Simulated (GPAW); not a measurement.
# AlAu (Pm-3m) in GPAW: further runs

Aim: see how the results for AlAu move with the level of theory and the settings. Levels: PBEsol+D3(BJ)+ATM, PBEsol+D4. Tasks: relaxation of cell and atoms.

Everything below comes from runs of GPAW 26.7.0. Logs are shortened: lines on timing, memory, paths and dates and some standing lists are left out, and cuts for length are marked. The log counts tension as positive stress, the text compression.

## Step 1: The structure

The structure is cubic, space group Pm-3m (No. 221). The conventional cell has a = 3.224 Å, b = 3.224 Å, c = 3.224 Å, α = 90.00°, β = 90.00°, γ = 90.00°. Au (site symmetry m-3m) is surrounded by 8 Al at 2.79 Å. Al (site symmetry m-3m) has 8 Au at 2.79 Å as nearest neighbours.

The cell comes from a database or a generator and needn't be the stable form of this composition.

## Step 2: Relaxation of cell and atoms, PBEsol+D3(BJ)+ATM

Contents of run.py:

```python
from ase import Atoms
from ase.calculators.mixing import SumCalculator
from ase.filters import FrechetCellFilter
from ase.io import write
from ase.optimize import BFGS
from dftd3.ase import DFTD3
from gpaw import GPAW, PW, setup_paths

setup_paths.insert(0, '.')

atoms = Atoms(['Au', 'Al'],
              cell=[[3.223942, 0.0, 0.0],
                    [0.0, 3.223942, 0.0],
                    [0.0, 0.0, 3.223942]],
              scaled_positions=[[0.5, 0.5, 0.5],
                                [0.0, 0.0, 0.0]],
              pbc=True)

calc = GPAW(mode=PW(600),
            xc='PBEsol',
            kpts={'size': (8, 8, 8), 'gamma': True},
            occupations={'name': 'fermi-dirac', 'width': 0.05},
            nbands=17,
            convergence={'density': 1e-05, 'forces': 0.0001},
            maxiter=150,
            txt='gpaw.txt')
atoms.calc = SumCalculator([calc, DFTD3(damping='d3bj', params_tweaks=dict(method='pbesol', atm=True))])
opt = BFGS(FrechetCellFilter(atoms), trajectory='relax.traj', logfile='-')
done = opt.run(fmax=0.02, steps=60)
calc.write('gs.gpw')
write('result.traj', atoms)
print('Converged:', done)
print('Cell:', atoms.cell.cellpar().round(4))
print('Volume:', round(atoms.get_volume(), 4))
print(atoms.get_scaled_positions().round(5))
```

Potentials or basis: PAW data sets generated in the run's folder for this functional, pw.

Started as:

```console
$ gpaw-setup -f PBEsol Al Au
$ OMP_NUM_THREADS=1 python run.py
```

gpaw.txt:

```text
__  _  _
 | _ |_)|_||  |
 |__||  | ||/\| - 26.7.0

Input parameters:
  mode=PW(ecut=600.0),
  convergence={'density': 1e-05, 'forces': 0.0001},
  kpts=MonkhorstPack(size=(8, 8, 8), gamma=True),
  maxiter=150,
  nbands=17,
  occupations=Occupations(name='fermi-dirac', width=0.05),
  xc=XC(name='PBEsol')

Diagonalizing LCAO Hamiltonian
Converting LCAO to pw mode
   .-------.
  /|       |
 * |       |
 | |  Au   |
 | .-------.
 |/       /
 Al------*

Atoms  # Å, Bohr magnetons
|   | symbol |        x |        y |        z |    initial magnetic moments |
|---|--------|----------|----------|----------|-----------------------------|
| 0 |     Au | 1.611971 | 1.611971 | 1.611971 | ( 0.0000,  0.0000,  0.0000) |
| 1 |     Al | 0.000000 | 0.000000 | 0.000000 | ( 0.0000,  0.0000,  0.0000) |

Unit cell  # Å
| periodic |        x |        y |        z |  lengths |    angles |
|----------|----------|----------|----------|----------|-----------|
|      yes | 3.223942 | 0.000000 | 0.000000 | 3.223942 | 90.000000 |
|      yes | 0.000000 | 3.223942 | 0.000000 | 3.223942 | 90.000000 |
|      yes | 0.000000 | 0.000000 | 3.223942 | 3.223942 | 90.000000 |

Number of symmetries: 48
Symmetry operations  # r_c * U_cc + t_c -> r_c
|    | kind |            matrix            |
|----|------|------------------------------|
|  0 |  E   |  1, 0, 0,  0, 1, 0,  0, 0, 1 |
|  1 |  σ   |  1, 0, 0,  0, 1, 0,  0, 0,-1 |
|  2 |  σ   |  1, 0, 0,  0, 0, 1,  0, 1, 0 |
|  3 |  C4  |  1, 0, 0,  0, 0, 1,  0,-1, 0 |
|  4 |  C4  |  1, 0, 0,  0, 0,-1,  0, 1, 0 |
|  5 |  σ   |  1, 0, 0,  0, 0,-1,  0,-1, 0 |
|  6 |  σ   |  1, 0, 0,  0,-1, 0,  0, 0, 1 |
|  7 |  C2  |  1, 0, 0,  0,-1, 0,  0, 0,-1 |
|  8 |  σ   |  0, 1, 0,  1, 0, 0,  0, 0, 1 |
|  9 |  C2  |  0, 1, 0,  1, 0, 0,  0, 0,-1 |
| 10 |  C3  |  0, 1, 0,  0, 0, 1,  1, 0, 0 |
| 11 |  S6  |  0, 1, 0,  0, 0, 1, -1, 0, 0 |
| 12 |  S6  |  0, 1, 0,  0, 0,-1,  1, 0, 0 |
| 13 |  C3  |  0, 1, 0,  0, 0,-1, -1, 0, 0 |
[... 208 lines left out ...]
|          4 |         4.590 |     2.000 |
|          5 |         4.590 |     2.000 |
|          6 |        12.179 |     0.000 |
|          7 |        12.179 |     0.000 |
|          8 |        12.179 |     0.000 |
|          9 |        15.956 |     0.000 |
|         10 |        16.684 |     0.000 |
|         11 |        16.684 |     0.000 |
|         12 |        26.466 |     0.000 |
|         13 |        26.466 |     0.000 |
|        ... |               |           |
|         16 |        27.887 |     0.000 |

No gap
No difference between direct/indirect transitions

Stress tensor  # eV/Ang^3
|        x |        y |        z |
|----------|----------|----------|
| 0.028312 | 0.000000 | 0.000000 |
| 0.000000 | 0.028312 | 0.000000 |
| 0.000000 | 0.000000 | 0.028312 |

Forces  # eV/Ang
|       x |       y |       z |
|---------|---------|---------|
| 0.00000 | 0.00000 | 0.00000 |  # Au   0
| 0.00000 | 0.00000 | 0.00000 |  # Al   1

Interpolating wave functions to new cell

            Au

       Al

Atoms  # Å, Bohr magnetons
|   | symbol |         x |         y |        z |    initial magnetic moments |
|---|--------|-----------|-----------|----------|-----------------------------|
| 0 |     Au |  1.602218 |  1.602218 | 1.602218 | ( 0.0000,  0.0000,  0.0000) |
| 1 |     Al | -0.000000 | -0.000000 | 0.000000 | ( 0.0000,  0.0000,  0.0000) |

Unit cell  # Å
| periodic |         x |         y |        z |  lengths |    angles |
|----------|-----------|-----------|----------|----------|-----------|
|      yes |  3.204435 | -0.000000 | 0.000000 | 3.204435 | 90.000000 |
|      yes | -0.000000 |  3.204435 | 0.000000 | 3.204435 | 90.000000 |
|      yes |  0.000000 |  0.000000 | 3.204435 | 3.204435 | 90.000000 |

Number of symmetries: 48
Symmetry operations  # r_c * U_cc + t_c -> r_c
|    | kind |            matrix            |
|----|------|------------------------------|
|  0 |  E   |  1, 0, 0,  0, 1, 0,  0, 0, 1 |
|  1 |  σ   |  1, 0, 0,  0, 1, 0,  0, 0,-1 |
|  2 |  σ   |  1, 0, 0,  0, 0, 1,  0, 1, 0 |
|  3 |  C4  |  1, 0, 0,  0, 0, 1,  0,-1, 0 |
|  4 |  C4  |  1, 0, 0,  0, 0,-1,  0, 1, 0 |
|  5 |  σ   |  1, 0, 0,  0, 0,-1,  0,-1, 0 |
|  6 |  σ   |  1, 0, 0,  0,-1, 0,  0, 0, 1 |
|  7 |  C2  |  1, 0, 0,  0,-1, 0,  0, 0,-1 |
|  8 |  σ   |  0, 1, 0,  1, 0, 0,  0, 0, 1 |
|  9 |  C2  |  0, 1, 0,  1, 0, 0,  0, 0,-1 |
| 10 |  C3  |  0, 1, 0,  0, 0, 1,  1, 0, 0 |
| 11 |  S6  |  0, 1, 0,  0, 0, 1, -1, 0, 0 |
| 12 |  S6  |  0, 1, 0,  0, 0,-1,  1, 0, 0 |
| 13 |  C3  |  0, 1, 0,  0, 0,-1, -1, 0, 0 |
[... 207 lines left out ...]
|          4 |         4.784 |     2.000 |
|          5 |         4.784 |     2.000 |
|          6 |        12.453 |     0.000 |
|          7 |        12.453 |     0.000 |
|          8 |        12.453 |     0.000 |
|          9 |        16.422 |     0.000 |
|         10 |        16.986 |     0.000 |
|         11 |        16.986 |     0.000 |
|         12 |        26.880 |     0.000 |
|         13 |        26.880 |     0.000 |
|        ... |               |           |
|         16 |        27.122 |     0.000 |

No gap
No difference between direct/indirect transitions

Stress tensor  # eV/Ang^3
|         x |         y |        z |
|-----------|-----------|----------|
|  0.015999 | -0.000000 | 0.000000 |
| -0.000000 |  0.015999 | 0.000000 |
|  0.000000 |  0.000000 | 0.015999 |

Forces  # eV/Ang
|       x |        y |       z |
|---------|----------|---------|
| 0.00000 | -0.00000 | 0.00000 |  # Au   0
| 0.00000 |  0.00000 | 0.00000 |  # Al   1

Interpolating wave functions to new cell

            Au

       Al

Atoms  # Å, Bohr magnetons
|   | symbol |        x |        y |        z |    initial magnetic moments |
|---|--------|----------|----------|----------|-----------------------------|
| 0 |     Au | 1.572295 | 1.572295 | 1.572295 | ( 0.0000,  0.0000,  0.0000) |
| 1 |     Al | 0.000000 | 0.000000 | 0.000000 | ( 0.0000,  0.0000,  0.0000) |

Unit cell  # Å
| periodic |        x |        y |        z |  lengths |    angles |
|----------|----------|----------|----------|----------|-----------|
|      yes | 3.144591 | 0.000000 | 0.000000 | 3.144591 | 90.000000 |
|      yes | 0.000000 | 3.144591 | 0.000000 | 3.144591 | 90.000000 |
|      yes | 0.000000 | 0.000000 | 3.144591 | 3.144591 | 90.000000 |

Number of symmetries: 48
Symmetry operations  # r_c * U_cc + t_c -> r_c
|    | kind |            matrix            |
|----|------|------------------------------|
|  0 |  E   |  1, 0, 0,  0, 1, 0,  0, 0, 1 |
|  1 |  σ   |  1, 0, 0,  0, 1, 0,  0, 0,-1 |
|  2 |  σ   |  1, 0, 0,  0, 0, 1,  0, 1, 0 |
|  3 |  C4  |  1, 0, 0,  0, 0, 1,  0,-1, 0 |
|  4 |  C4  |  1, 0, 0,  0, 0,-1,  0, 1, 0 |
|  5 |  σ   |  1, 0, 0,  0, 0,-1,  0,-1, 0 |
|  6 |  σ   |  1, 0, 0,  0,-1, 0,  0, 0, 1 |
|  7 |  C2  |  1, 0, 0,  0,-1, 0,  0, 0,-1 |
|  8 |  σ   |  0, 1, 0,  1, 0, 0,  0, 0, 1 |
|  9 |  C2  |  0, 1, 0,  1, 0, 0,  0, 0,-1 |
| 10 |  C3  |  0, 1, 0,  0, 0, 1,  1, 0, 0 |
| 11 |  S6  |  0, 1, 0,  0, 0, 1, -1, 0, 0 |
| 12 |  S6  |  0, 1, 0,  0, 0,-1,  1, 0, 0 |
| 13 |  C3  |  0, 1, 0,  0, 0,-1, -1, 0, 0 |
[... 168 lines left out ...]
SCF iterations
|iter     | |      energy | eigst |  dens |force |
|---------|-|-------------|-------|-------|------|
|iter:   1| |   -8.707024 | -1.06 |       |      |
|iter:   2| |   -8.636260 | -3.27 | -1.23 |      |
|iter:   3| |   -8.467963 | -2.13 | -1.29 |      |
|iter:   4| |   -8.469327 | -3.60 | -2.01 |      |
|iter:   5| |   -8.472305c| -3.37 | -2.27 |      |
|iter:   6| |   -8.472496c| -4.35 | -2.85 |      |
|iter:   7| |   -8.472492c| -7.06 | -3.89 |      |
|iter:   8| |   -8.472491c| -7.83c| -4.31 |      |
|iter:   9| |   -8.472491c| -9.35c| -5.86c|      |
|iter:  10| |   -8.472491c|-10.19c| -6.35c|-24.08c|

Converged in 10 steps
Energy contributions relative to reference atoms: (reference = -523045.783449)

Energy contributions:
  Kinetic:          -7.510828
  Coulomb:           7.794338
  Zero:              0.197025
  External:          0.000000
  Xc:               -8.948874
  Entropy:          -0.008303
  Spinorbit:         0.000000
  ----------------------------
  Free energy:      -8.476642
  Extrapolated:     -8.472491
[... 11 lines left out ...]
|          4 |         5.417 |     2.000 |
|          5 |         5.417 |     2.000 |
|          6 |        13.334 |     0.000 |
|          7 |        13.334 |     0.000 |
|          8 |        13.334 |     0.000 |
|          9 |        17.923 |     0.000 |
|         10 |        17.956 |     0.000 |
|         11 |        17.956 |     0.000 |
|         12 |        28.203 |     0.000 |
|         13 |        28.203 |     0.000 |
|        ... |               |           |
|         16 |        28.246 |     0.000 |

No gap
No difference between direct/indirect transitions

Stress tensor  # eV/Ang^3
|         x |         y |         z |
|-----------|-----------|-----------|
| -0.030866 |  0.000000 |  0.000000 |
|  0.000000 | -0.030866 |  0.000000 |
|  0.000000 |  0.000000 | -0.030866 |

Forces  # eV/Ang
|        x |        y |        z |
|----------|----------|----------|
|  0.00000 |  0.00000 | -0.00000 |  # Au   0
| -0.00000 | -0.00000 | -0.00000 |  # Al   1

Interpolating wave functions to new cell

            Au

       Al

Atoms  # Å, Bohr magnetons
|   | symbol |        x |        y |        z |    initial magnetic moments |
|---|--------|----------|----------|----------|-----------------------------|
| 0 |     Au | 1.575832 | 1.575832 | 1.575832 | ( 0.0000,  0.0000,  0.0000) |
| 1 |     Al | 0.000000 | 0.000000 | 0.000000 | ( 0.0000,  0.0000,  0.0000) |

Unit cell  # Å
| periodic |        x |         y |        z |  lengths |    angles |
|----------|----------|-----------|----------|----------|-----------|
|      yes | 3.151664 | -0.000000 | 0.000000 | 3.151664 | 90.000000 |
|      yes | 0.000000 |  3.151664 | 0.000000 | 3.151664 | 90.000000 |
|      yes | 0.000000 |  0.000000 | 3.151664 | 3.151664 | 90.000000 |

Number of symmetries: 48
Symmetry operations  # r_c * U_cc + t_c -> r_c
|    | kind |            matrix            |
|----|------|------------------------------|
|  0 |  E   |  1, 0, 0,  0, 1, 0,  0, 0, 1 |
|  1 |  σ   |  1, 0, 0,  0, 1, 0,  0, 0,-1 |
|  2 |  σ   |  1, 0, 0,  0, 0, 1,  0, 1, 0 |
|  3 |  C4  |  1, 0, 0,  0, 0, 1,  0,-1, 0 |
|  4 |  C4  |  1, 0, 0,  0, 0,-1,  0, 1, 0 |
|  5 |  σ   |  1, 0, 0,  0, 0,-1,  0,-1, 0 |
|  6 |  σ   |  1, 0, 0,  0,-1, 0,  0, 0, 1 |
|  7 |  C2  |  1, 0, 0,  0,-1, 0,  0, 0,-1 |
|  8 |  σ   |  0, 1, 0,  1, 0, 0,  0, 0, 1 |
|  9 |  C2  |  0, 1, 0,  1, 0, 0,  0, 0,-1 |
| 10 |  C3  |  0, 1, 0,  0, 0, 1,  1, 0, 0 |
| 11 |  S6  |  0, 1, 0,  0, 0, 1, -1, 0, 0 |
| 12 |  S6  |  0, 1, 0,  0, 0,-1,  1, 0, 0 |
| 13 |  C3  |  0, 1, 0,  0, 0,-1, -1, 0, 0 |
[... 206 lines left out ...]
|          4 |         5.340 |     2.000 |
|          5 |         5.340 |     2.000 |
|          6 |        13.227 |     0.000 |
|          7 |        13.227 |     0.000 |
|          8 |        13.227 |     0.000 |
|          9 |        17.740 |     0.000 |
|         10 |        17.837 |     0.000 |
|         11 |        17.837 |     0.000 |
|         12 |        28.042 |     0.000 |
|         13 |        28.042 |     0.000 |
|        ... |               |           |
|         16 |        28.110 |     0.000 |

No gap
No difference between direct/indirect transitions

Stress tensor  # eV/Ang^3
|         x |         y |         z |
|-----------|-----------|-----------|
| -0.024475 | -0.000000 |  0.000000 |
| -0.000000 | -0.024475 |  0.000000 |
|  0.000000 |  0.000000 | -0.024475 |

Forces  # eV/Ang
|        x |        y |       z |
|----------|----------|---------|
|  0.00000 |  0.00000 | 0.00000 |  # Au   0
| -0.00000 | -0.00000 | 0.00000 |  # Al   1

# Writing to gs.gpw (mode='')
```

Wall time 50 s (1 thread of Arm Neoverse V1, shared host); peak memory 0.21 GiB.

What came out:

| Item | Value |
| --- | --- |
| Free energy | -9.3625 eV |
| Relaxed volume | 15.65 Å³/atom |
| Relaxed cell | a = 3.152 Å, b = 3.152 Å, c = 3.152 Å, α = 90.00°, β = 90.00°, γ = 90.00° |
| Space group after relaxing (to 0.05 Å) | Pm-3m (No. 221) |
| Energy gained by relaxing | 29.8 meV/atom |
| Ionic steps | 4 |
| Pressure after relaxing | -0.1 GPa |
| Band gap on the k mesh | none (metal or under the smearing width) |
| Dispersion energy per atom | -0.440 eV |

The path:
| step | energy change (eV) | largest force (eV/Å) | pressure (GPa) | volume (Å³) |
| --- | --- | --- | --- | --- |
| 1 | 0.0000 | 0.0000 | -8.12 | 33.51 |
| 2 | -0.0272 | 0.0000 | -6.26 | 32.90 |
| 3 | -0.0590 | 0.0000 | 0.90 | 31.10 |
| 4 | -0.0596 | 0.0000 | -0.08 | 31.31 |

Final structure:
```yaml
crystal:
  lattice:
    - [3.15166, 0.00000, 0.00000]
    - [0.00000, 3.15166, 0.00000]
    - [0.00000, 0.00000, 3.15166]
  atoms:
    - { symbol: Au, position: [0.50000, 0.50000, 0.50000] }
    - { symbol: Al, position: [0.00000, 0.00000, 0.00000] }
```

Levels at points of the mesh, in eV from the Fermi level:
```
           k point  band 4  band 5  band 6  band 7  band 8  band 9  band 10  band 11
(0.00, 0.00, 0.00)   -5.00   -5.00   -5.00    2.89    2.89    2.89     7.40     7.50
(0.50, 0.00, 0.00)   -5.99   -5.99   -4.87   -3.44    5.76    7.46     7.46     8.37
(0.50, 0.50, 0.00)   -5.76   -4.08   -3.86   -3.86   -1.27    1.01     7.62    11.34
(0.50, 0.50, 0.50)   -4.03   -4.03   -0.19    0.68    0.68    0.68     2.46     3.81
```

Caveat: with this Au data set, volumes or pressures lay over 1.5 % or 2 GPa off other programs in two to four cells of ten; the real-space grid changes only in steps as the cell moves; pairwise dispersion overbinds metals, which lowers pressure and volume. The run has no spin-orbit coupling, so splittings on Au are missing.

## Step 3: Relaxation of cell and atoms, PBEsol+D4

Changes to run.py since step 2:

```diff
@@ -5,3 +5,3 @@
 from ase.optimize import BFGS
-from dftd3.ase import DFTD3
+from dftd4.ase import DFTD4
 from gpaw import GPAW, PW, setup_paths
@@ -26,3 +26,3 @@
             txt='gpaw.txt')
-atoms.calc = SumCalculator([calc, DFTD3(damping='d3bj', params_tweaks=dict(method='pbesol', atm=True))])
+atoms.calc = SumCalculator([calc, DFTD4(method='pbesol')])
 opt = BFGS(FrechetCellFilter(atoms), trajectory='relax.traj', logfile='-')
```

Potentials or basis: PAW data sets generated in the run's folder for this functional, pw.

Started as:

```console
$ gpaw-setup -f PBEsol Al Au
$ OMP_NUM_THREADS=1 python run.py
```

It took 51 s on 1 thread of Arm Neoverse V1, shared host; peak memory 0.19 GiB.

It converged, with:

| Item | Value |
| --- | --- |
| Free energy | -9.0942 eV |
| Relaxed volume | 15.78 Å³/atom |
| Relaxed cell | a = 3.160 Å, b = 3.160 Å, c = 3.160 Å, α = 90.00°, β = 90.00°, γ = 90.00° |
| Space group after relaxing (to 0.05 Å) | Pm-3m (No. 221) |
| Energy gained by relaxing | 22.7 meV/atom |
| Ionic steps | 4 |
| Pressure after relaxing | -0.1 GPa |
| Band gap on the k mesh | none (metal or under the smearing width) |
| Dispersion energy per atom | -0.303 eV |

Step by step:
```tsv
step	energy change (eV)	largest force (eV/Å)	pressure (GPa)	volume (Å³)
1	0.0000	0.0000	-7.06	33.51
2	-0.0205	0.0000	-5.43	32.98
3	-0.0449	0.0000	0.65	31.40
4	-0.0453	0.0000	-0.05	31.56
```

Final structure:
```
CELL_PARAMETERS angstrom
3.16005 0.00000 0.00000
0.00000 3.16005 0.00000
0.00000 0.00000 3.16005
ATOMIC_POSITIONS crystal
Au 0.50000 0.50000 0.50000
Al 0.00000 0.00000 0.00000
```

Levels at points of the mesh, in eV from the Fermi level:
```csv
k point,band 3,band 4,band 5,band 6,band 7,band 8,band 9,band 10,band 11,band 12
"(0.00, 0.00, 0.00)",-7.08,-4.96,-4.96,-4.96,2.89,2.89,2.89,7.31,7.49,7.49
"(0.50, 0.00, 0.00)",-6.69,-5.94,-5.94,-4.84,-3.43,5.78,7.45,7.45,8.32,8.32
"(0.50, 0.50, 0.00)",-5.71,-5.71,-4.06,-3.81,-3.81,-1.27,0.97,7.58,11.31,11.31
"(0.50, 0.50, 0.50)",-7.62,-4.01,-4.01,-0.21,0.71,0.71,0.71,2.43,3.78,3.78
```

Caveat: with this Au data set, volumes or pressures lay over 1.5 % or 2 GPa off other programs in two to four cells of ten; the real-space grid changes only in steps as the cell moves; pairwise dispersion overbinds metals, which lowers pressure and volume. The run has no spin-orbit coupling, so splittings on Au are missing.
